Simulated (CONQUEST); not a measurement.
This CONQUEST 1.3 run on Cu2WS4 needs a look.

Conquest_input

```
IO.Title Cu2WS4
IO.Coordinates coords.dat
IO.FractionalAtomicCoords F
IO.Iprint 2
IO.Iprint_init 1
General.NumberOfSpecies 4
General.PseudopotentialType hamann
General.DistanceUnits A
General.FunctionalType 999
General.DifferentFunctional T
AtomMove.TypeOfRun static
AtomMove.FullStress T
Grid.GridCutoff 150
DM.SolutionMethod diagon
Diag.MPMesh T
Diag.GammaCentred T
Diag.MPMeshX 3
Diag.MPMeshY 3
Diag.MPMeshZ 3
Diag.kT 0.00099223
minE.SCTolerance 1e-6
SC.MaxIters 60
IO.AtomChargeOutput T
Spin.SpinPolarised T
Spin.FixSpin F
SC.LinearMixingFactor 0.3
SC.MaxPulay 8
%block ChemicalSpeciesLabel
1 183.850 W
2 63.550 Cu_1
3 63.550 Cu_2
4 32.070 S
%endblock
%block W
Atom.SpinNeUp 7.0000
Atom.SpinNeDn 7.0000
%endblock
%block Cu_1
Atom.SpinNeUp 9.8000
Atom.SpinNeDn 9.2000
%endblock
%block Cu_2
Atom.SpinNeUp 9.2000
Atom.SpinNeDn 9.8000
%endblock
%block S
Atom.SpinNeUp 3.0000
Atom.SpinNeDn 3.0000
%endblock
```

coords.dat

```
    5.4140086600     0.0000000000     0.0000000000
    0.0000000000     5.4140086600     0.0000000000
    0.0000000000     0.0000000000     5.4839285900
7
  5.3836198294   0.0472426396   5.4620641667 1 T T T
  5.3710322593   2.7314215091   0.0777675913 2 T T T
  2.6489986412   5.3604478723   0.0182176108 3 T T T
  1.3195834007   4.1681640572   4.2402284251 4 T T T
  1.2467000162   1.2944028465   1.2287619434 4 T T T
  4.1391666268   4.1046090095   1.2198505595 4 T T T
  4.0896284476   1.2683722928   4.2168394696 4 T T T
```

Potentials or basis: PseudoDojo NC PBE, SZP, grid cutoff 150 Ha.

Command:

```console
$ OMP_NUM_THREADS=1 Conquest
```

Output:

```text
Simulation cell dimensions:     5.4140 A  x     5.4140 A  x     5.4839 A

      Atomic coordinates (A )
         Atom         X         Y         Z  Species
            1   10.1736    0.0893   10.3218        1
            2   10.1498    5.1616    0.1470        2
            3    5.0059   10.1298    0.0344        3
            4    2.4937    7.8767    8.0129        4
            5    2.3559    2.4461    2.3220        4
            6    7.8219    7.7566    2.3052        4
            7    7.7283    2.3969    7.9687        4

         Monkhorst-Pack mesh:   3 x   3 x   3 gamma-centred
        This calculation includes non-local pseudopotentials,
         with a maximum core radius of      7.96707561

    Job title: Cu2WS4
    Job to be run: static calculation

    Ground state search:
      Support functions represented with PAO basis
      1:1 PAO to SF mapping
      Spin-polarised electrons; population difference free
[... 144 lines left out ...]
      | Number of electrons (u/d)=        38.000032       38.000032
[... 1 line left out ...]
      |  screened ion-ion energy =      -413.716887992761485 Ha
      |  Ha correction           =         6.189982671407471 Ha
      |  XC correction           =        -3.603755839048461 Ha
      |* Harris-Foulkes energy   =      -498.278916292762460 Ha
      |* DFT total energy        =      -498.278916289769086 Ha
      |  estimated accuracy      =        -0.000000002993374 Ha

    force: Forces on atoms (Ha/A )
    force:  Atom   X              Y              Z
    force:     1   0.0092455109  -0.0550093689  -0.0076050458
    force:     2   0.0124956821  -0.0026172352  -0.0313396659
    force:     3   0.0217635944   0.0124778583   0.0059823464
    force:     4  -0.0056459066  -0.0341246202  -0.0438914337
    force:     5   0.0410608013   0.0391855571   0.0674798090
    force:     6  -0.0403143881  -0.0036742824   0.0601250919
    force:     7  -0.0386956406   0.0453224410  -0.0504352752

    force: Maximum force :        0.06747981(Ha/A ) on atom         5 in z direction
    force: Force Residual:        0.06236582 Ha/A
    force: Total stress:         -3.56121575     0.48234773    -1.60778664 GPa
                             0.48234773    -3.70148223    -0.82154063
                            -1.60778664    -0.82154063    -5.23255099
    force: Average pressure:      4.16508299 GPa

    force: Finished force
    get_E_and_F: Change in energy during last step of electronic optimisation:  0.17388E-07

    BIBLIOGRAPHY: Please consider citing the following references in the conquest.bib file

    CONQUEST:         Bowler2002pt, Miyazaki2004, Nakata2020
    Basis:            Bowler2019
    DM:               Bowler:2006xr
    Pseudopotentials: Hamann2013, Bowler2019

    Warnings written to file Conquest_warnings; please check
```

Diagnose the run.

Self-consistency was reached. The input holds a flaw that was put in on purpose: unknown functional number (General.FunctionalType = 999; General.DifferentFunctional = T). The program doesn't stop on it, so the numbers can't be trusted though the run ends normally.

Cost: the BLYP single point behind this needed 60 s on one thread of Intel Xeon Platinum 8488C (Sapphire Rapids). The host was shared, so the time is rough.
